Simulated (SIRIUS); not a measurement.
# CuPd (Skaergaardite) (Pm-3m) in SIRIUS: notebook, part 2 of 3

SIRIUS 7.12.0. The steps go on from the part before.

## 5. Single point, PBE

Contents of sirius.json:

```json
{
  "control": {
    "processing_unit": "cpu",
    "std_evp_solver_name": "lapack",
    "gen_evp_solver_name": "lapack",
    "verbosity": 2,
    "print_forces": true,
    "ortho_rf": true,
    "use_second_variation": true,
    "rmt_max": 3.0,
    "num_bands_to_print": 24,
    "save_wf": true
  },
  "parameters": {
    "electronic_structure_method": "full_potential_lapwlo",
    "xc_functionals": ["XC_GGA_X_PBE", "XC_GGA_C_PBE"],
    "core_relativity": "dirac",
    "valence_relativity": "iora",
    "num_fv_states": 30,
    "smearing": "fermi_dirac",
    "smearing_width": 0.0073498644,
    "pw_cutoff": 20,
    "gk_cutoff": 3.78,
    "lmax_apw": 11,
    "lmax_rho": 8,
    "lmax_pot": 8,
    "num_mag_dims": 0,
    "auto_rmt": 0,
    "ngridk": [9, 9, 9],
    "shiftk": [0, 0, 0],
    "num_dft_iter": 80,
    "energy_tol": 1e-07,
    "density_tol": 1e-05,
    "use_symmetry": true
  },
  "settings": {"tol_ne": 1e-10},
  "iterative_solver": {"type": "exact"},
  "mixer": {"type": "anderson", "beta": 0.5, "max_history": 8},
  "unit_cell": {
    "lattice_vectors": [[5.6465016604, 0.0, 0.0], [0.0, 5.6465016604, 0.0], [0.0, 0.0, 5.6465016604]],
    "atom_types": ["Cu", "Pd"],
    "atom_files": {"Cu": "Cu.json", "Pd": "Pd.json"},
    "atoms": {"Cu": [[0.0, 0.0, 0.0]], "Pd": [[0.5, 0.5, 0.5]]}
  }
}
```

Contents of Cu.json:

```json
{
  "name": "copper",
  "symbol": "Cu",
  "number": 29,
  "mass": 63.546,
  "rmin": 1e-06,
  "rmt": 2.33,
  "nrmt": 800,
  "rinf": 15.61,
  "core": "1s2s2p",
  "valence": [
    {"basis": [{"enu": 0.06, "dme": 0, "n": 0, "auto": 0}, {"enu": 0.06, "dme": 1, "n": 0, "auto": 0}]},
    {"l": 0, "n": 1, "basis": [{"enu": 0.16, "dme": 0, "n": 0, "auto": 0}]},
    {"l": 1, "n": 2, "basis": [{"enu": 0.16, "dme": 0, "n": 0, "auto": 0}]},
    {"l": 2, "n": 3, "basis": [{"enu": 0.16, "dme": 0, "n": 0, "auto": 0}]},
    {"l": 3, "n": 4, "basis": [{"enu": 0.16, "dme": 0, "n": 0, "auto": 0}]}
  ],
  "lo": [
    {"l": 0, "basis": [{"enu": 0.16, "dme": 0, "n": 0, "auto": 0}, {"enu": 0.16, "dme": 1, "n": 0, "auto": 0}]},
    {
      "l": 0,
      "basis": [{"enu": -3.8459, "dme": 0, "n": 3, "auto": 1}, {"enu": -3.8459, "dme": 1, "n": 3, "auto": 1}]
    },
    {
      "l": 0,
      "basis": [{"enu": -3.8459, "dme": 1, "n": 3, "auto": 1}, {"enu": 0.16, "dme": 0, "n": 0, "auto": 0}]
    },
    {"l": 0, "basis": [{"enu": 0.16, "dme": 0, "n": 0, "auto": 0}, {"enu": 3.1072, "dme": 0, "n": 0, "auto": 0}]},
    {"l": 1, "basis": [{"enu": 0.16, "dme": 0, "n": 0, "auto": 0}, {"enu": 0.16, "dme": 1, "n": 0, "auto": 0}]},
    {
      "l": 1,
      "basis": [{"enu": -2.3053, "dme": 0, "n": 3, "auto": 1}, {"enu": -2.3053, "dme": 1, "n": 3, "auto": 1}]
    },
    {
      "l": 1,
      "basis": [{"enu": -2.3053, "dme": 1, "n": 3, "auto": 1}, {"enu": 0.16, "dme": 0, "n": 0, "auto": 0}]
    },
    {"l": 1, "basis": [{"enu": 0.16, "dme": 0, "n": 0, "auto": 0}, {"enu": 3.5493, "dme": 0, "n": 0, "auto": 0}]},
    {"l": 2, "basis": [{"enu": 0.16, "dme": 0, "n": 0, "auto": 0}, {"enu": 0.16, "dme": 1, "n": 0, "auto": 0}]},
    {"l": 2, "basis": [{"enu": 0.16, "dme": 1, "n": 0, "auto": 0}, {"enu": 0.16, "dme": 2, "n": 0, "auto": 0}]},
    {"l": 2, "basis": [{"enu": 0.16, "dme": 0, "n": 0, "auto": 0}, {"enu": 3.0335, "dme": 0, "n": 0, "auto": 0}]},
    {"l": 3, "basis": [{"enu": 0.16, "dme": 0, "n": 0, "auto": 0}, {"enu": 0.16, "dme": 1, "n": 0, "auto": 0}]},
    {"l": 3, "basis": [{"enu": 0.16, "dme": 0, "n": 0, "auto": 0}, {"enu": 3.3651, "dme": 0, "n": 0, "auto": 0}]}
  ],
  "free_atom": [... radial grid and density of the free atom, the start of the SCF ...]
}
```

Contents of Pd.json:

```json
{
  "name": "palladium",
  "symbol": "Pd",
  "number": 46,
  "mass": 106.42,
  "rmin": 1e-06,
  "rmt": 2.48,
  "nrmt": 800,
  "rinf": 14.72,
  "core": "1s2s2p3s3p3d",
  "valence": [
    {"basis": [{"enu": 0.06, "dme": 0, "n": 0, "auto": 0}, {"enu": 0.06, "dme": 1, "n": 0, "auto": 0}]},
    {"l": 0, "n": 1, "basis": [{"enu": 0.16, "dme": 0, "n": 0, "auto": 0}]},
    {"l": 1, "n": 2, "basis": [{"enu": 0.16, "dme": 0, "n": 0, "auto": 0}]},
    {"l": 2, "n": 3, "basis": [{"enu": 0.16, "dme": 0, "n": 0, "auto": 0}]},
    {"l": 3, "n": 4, "basis": [{"enu": 0.16, "dme": 0, "n": 0, "auto": 0}]}
  ],
  "lo": [
    {"l": 0, "basis": [{"enu": 0.16, "dme": 0, "n": 0, "auto": 0}, {"enu": 0.16, "dme": 1, "n": 0, "auto": 0}]},
    {"l": 0, "basis": [{"enu": -2.81, "dme": 0, "n": 4, "auto": 1}, {"enu": -2.81, "dme": 1, "n": 4, "auto": 1}]},
    {"l": 0, "basis": [{"enu": -2.81, "dme": 1, "n": 4, "auto": 1}, {"enu": 0.16, "dme": 0, "n": 0, "auto": 0}]},
    {"l": 0, "basis": [{"enu": 0.16, "dme": 0, "n": 0, "auto": 0}, {"enu": 2.7615, "dme": 0, "n": 0, "auto": 0}]},
    {"l": 1, "basis": [{"enu": 0.16, "dme": 0, "n": 0, "auto": 0}, {"enu": 0.16, "dme": 1, "n": 0, "auto": 0}]},
    {
      "l": 1,
      "basis": [{"enu": -1.5649, "dme": 0, "n": 4, "auto": 1}, {"enu": -1.5649, "dme": 1, "n": 4, "auto": 1}]
    },
    {
      "l": 1,
      "basis": [{"enu": -1.5649, "dme": 1, "n": 4, "auto": 1}, {"enu": 0.16, "dme": 0, "n": 0, "auto": 0}]
    },
    {"l": 1, "basis": [{"enu": 0.16, "dme": 0, "n": 0, "auto": 0}, {"enu": 3.1517, "dme": 0, "n": 0, "auto": 0}]},
    {"l": 2, "basis": [{"enu": 0.16, "dme": 0, "n": 0, "auto": 0}, {"enu": 0.16, "dme": 1, "n": 0, "auto": 0}]},
    {"l": 2, "basis": [{"enu": 0.16, "dme": 1, "n": 0, "auto": 0}, {"enu": 0.16, "dme": 2, "n": 0, "auto": 0}]},
    {"l": 2, "basis": [{"enu": 0.16, "dme": 0, "n": 0, "auto": 0}, {"enu": 2.6964, "dme": 0, "n": 0, "auto": 0}]},
    {"l": 3, "basis": [{"enu": 0.16, "dme": 0, "n": 0, "auto": 0}, {"enu": 0.16, "dme": 1, "n": 0, "auto": 0}]},
    {"l": 3, "basis": [{"enu": 0.16, "dme": 0, "n": 0, "auto": 0}, {"enu": 2.9891, "dme": 0, "n": 0, "auto": 0}]}
  ],
  "free_atom": [... radial grid and density of the free atom, the start of the SCF ...]
}
```

Contents of sirius_start.json:

```json
{
  "control": {
    "processing_unit": "cpu",
    "std_evp_solver_name": "lapack",
    "gen_evp_solver_name": "lapack",
    "verbosity": 1,
    "print_forces": false,
    "ortho_rf": true,
    "use_second_variation": true,
    "rmt_max": 3.0,
    "num_bands_to_print": 24,
    "save_wf": false
  },
  "parameters": {
    "electronic_structure_method": "full_potential_lapwlo",
    "xc_functionals": ["XC_LDA_X", "XC_LDA_C_PW"],
    "core_relativity": "dirac",
    "valence_relativity": "iora",
    "num_fv_states": 30,
    "smearing": "fermi_dirac",
    "smearing_width": 0.0055123983,
    "pw_cutoff": 20,
    "gk_cutoff": 3.02,
    "lmax_apw": 11,
    "lmax_rho": 8,
    "lmax_pot": 8,
    "num_mag_dims": 0,
    "auto_rmt": 0,
    "ngridk": [4, 4, 4],
    "shiftk": [0, 0, 0],
    "num_dft_iter": 30,
    "energy_tol": 0.01,
    "density_tol": 0.05,
    "use_symmetry": true
  },
  "settings": {"tol_ne": 1e-10},
  "iterative_solver": {"type": "exact"},
  "mixer": {"type": "anderson", "beta": 0.5, "max_history": 8},
  "unit_cell": {
    "lattice_vectors": [[5.6465016604, 0.0, 0.0], [0.0, 5.6465016604, 0.0], [0.0, 0.0, 5.6465016604]],
    "atom_types": ["Cu", "Pd"],
    "atom_files": {"Cu": "Cu.json", "Pd": "Pd.json"},
    "atoms": {"Cu": [[0.0, 0.0, 0.0]], "Pd": [[0.5, 0.5, 0.5]]}
  }
}
```

Potentials or basis: all-electron FP-LAPW, apw+lo standard.

The run is started by

```console
$ OMP_NUM_THREADS=1 sirius.scf --input=sirius_start.json --output=start.json
$ OMP_NUM_THREADS=1 sirius.scf --input=sirius.json --output=output.json --task=1
```

Output:

```text
[info] SIRIUS version : 7.12.0
[info] number of MPI ranks           : 1
[info] MPI grid                      : 1 1
[info] maximum number of OMP threads : 1
[fft] FFT context for density and potential
[fft] =====================================
[fft]   plane wave cutoff                     : 20
[fft]   grid size                             : 40 40 40   total : 64000
[fft]   grid limits                           : -19 20   -19 20   -19 20
[fft]   number of G-vectors within the cutoff : 24303
[fft]   number of G-shells                    : 672
[fft] FFT context for coarse grid
[fft] =====================================
[fft]   plane wave cutoff                     : 7.56
[fft]   grid size                             : 16 16 16   total : 4096
[fft]   grid limits                           : -7 8   -7 8   -7 8
[fft]   number of G-vectors within the cutoff : 1357
[fft]   number of G-shells                    : 55
[unit cell] lattice vectors
[unit cell]   a1 :       5.6465016604      0.0000000000      0.0000000000
[unit cell]   a2 :       0.0000000000      5.6465016604      0.0000000000
[unit cell]   a3 :       0.0000000000      0.0000000000      5.6465016604
[unit cell] reciprocal lattice vectors
[unit cell]   b1 :       1.1127571876      0.0000000000      0.0000000000
[unit cell]   b2 :       0.0000000000      1.1127571876      0.0000000000
[unit cell]   b3 :       0.0000000000      0.0000000000      1.1127571876
[unit cell] unit cell volume :       180.02730516 [a.u.^3]
[unit cell] 1/sqrt(omega)    :         0.07452995
[unit cell] MT volume        :       116.87700241 (64.92%)
[unit cell] IT volume        :        63.15030275 (35.08%)
[unit cell] number of atom types : 2
[unit cell] type id : 0 symbol : Cu mt_radius :   2.330000 num_atoms : 1
[unit cell] type id : 1 symbol : Pd mt_radius :   2.480000 num_atoms : 1
[unit cell] total number of atoms : 2
[unit cell] number of symmetry classes : 2
[unit cell] atom id  type id  class id             position                      vector_field
[unit cell] ------------------------------------------------------------------------------------------
[... 379 lines left out ...]
[generate_core_charge_density] atom class : 0
[generate_core_charge_density]   n,l,k : 1 0 1  energy :        -324.87098088
[generate_core_charge_density]   n,l,k : 2 0 1  energy :         -38.69685916
[generate_core_charge_density]   n,l,k : 2 1 1  energy :         -33.85677208
[generate_core_charge_density]   n,l,k : 2 1 2  energy :         -33.10343162
[generate_core_charge_density] atom class : 1
[generate_core_charge_density]   n,l,k : 1 0 1  energy :        -887.30500560
[generate_core_charge_density]   n,l,k : 2 0 1  energy :        -129.24529878
[generate_core_charge_density]   n,l,k : 2 1 1  energy :        -119.85776999
[generate_core_charge_density]   n,l,k : 2 1 2  energy :        -113.99931994
[generate_core_charge_density]   n,l,k : 3 0 1  energy :         -23.03827979
[generate_core_charge_density]   n,l,k : 3 1 1  energy :         -19.33363732
[... 32 lines left out ...]
[find] valence_eval_sum               :     -32.31983906
[find] core_eval_sum                  :   -3930.23012030
[find] kinetic energy                 :    6953.53658341
[find] enuc                           :   -8123.73425410
[find] <rho|V^{XC}>                   :    -276.01283079
[find] <rho|E^{XC}>                   :    -211.85305312
[find] <mag|B^{XC}>                   :       0.00000000
[find] <rho|V^{H}>                    :  -10640.07371198
[find] smearing (-TS)                 :      -0.00671475
[find] SCF correction                 :      -0.00000866
[find] Total energy                   :   -6702.08758847 (Ha),  -13404.17517693 (Ry)
[find] Free energy (E-TS)             :   -6702.09430322 (Ha),  -13404.18860644 (Ry)
[find] band gap (eV)                  :       0.00000000
[find] Efermi                         :       0.27776934
[find] iteration : 10, RMS (target) : 1.4509e-06 (1.0000e-05) , energy difference (target) : 9.9262e-09 (1.0000e-07)
[find] converged after 11 SCF iterations!
[find] Charges and magnetic moments
[find] --------------------------------------------------------------------------------
[find] atom      charge    core leakage
[find] --------------------------------------------------------------------------------
[find]    0   28.122434    1.813692e-14
[find]    1   44.864889    1.236246e-08
[find] total core leakage    : 1.23624750e-08
[find] interstitial charge   : 2.012674
[find] total charge          : 74.999997
[find] Energy
[find] --------------------------------------------------------------------------------
[find] valence_eval_sum               :     -32.31983906
[find] core_eval_sum                  :   -3930.23012030
[find] kinetic energy                 :    6953.53658341
[find] enuc                           :   -8123.73425410
[find] <rho|V^{XC}>                   :    -276.01283079
[find] <rho|E^{XC}>                   :    -211.85305312
[find] <mag|B^{XC}>                   :       0.00000000
[find] <rho|V^{H}>                    :  -10640.07371198
[find] smearing (-TS)                 :      -0.00671475
[find] SCF correction                 :      -0.00000866
[find] Total energy                   :   -6702.08758847 (Ha),  -13404.17517693 (Ry)
[find] Free energy (E-TS)             :   -6702.09430322 (Ha),  -13404.18860644 (Ry)
[find] band gap (eV)                  :       0.00000000
[find] Efermi                         :       0.27776934
[ground_state]
[ground_state] ==== total Forces in Ha/bohr =====
[ground_state] atom:    0, force:       0.0000000      0.0000000      0.0000000
[ground_state] atom:    1, force:       0.0000000      0.0000000      0.0000000
[ground_state] ==== contribution from density =====
[ground_state] atom:    0, force:       0.0000000      0.0000000      0.0000000
[ground_state] atom:    1, force:       0.0000000      0.0000000      0.0000000
[ground_state] ==== contribution from Hartree potential =====
[ground_state] atom:    0, force:       0.0000000      0.0000000      0.0000000
[ground_state] atom:    1, force:       0.0000000      0.0000000      0.0000000
[ground_state] ==== contribution from IBS =====
[ground_state] atom:    0, force:       0.0000000      0.0000000      0.0000000
[ground_state] atom:    1, force:       0.0000000      0.0000000      0.0000000
```

Wall time 2.3 min (1 thread of Intel Xeon Platinum 8175M at 2.50GHz (Skylake/Cascade Lake), shared host); peak memory 0.43 GiB.

Results:

* Free energy: -182373.2767 eV
* Band gap on the k mesh: none (metal or under the smearing width)
* All electrons inside the program's atomic spheres: Pd 44.86; Cu 28.12 (radii Cu 2.33, Pd 2.48 bohr)

(Continued in part 3 of 3.)
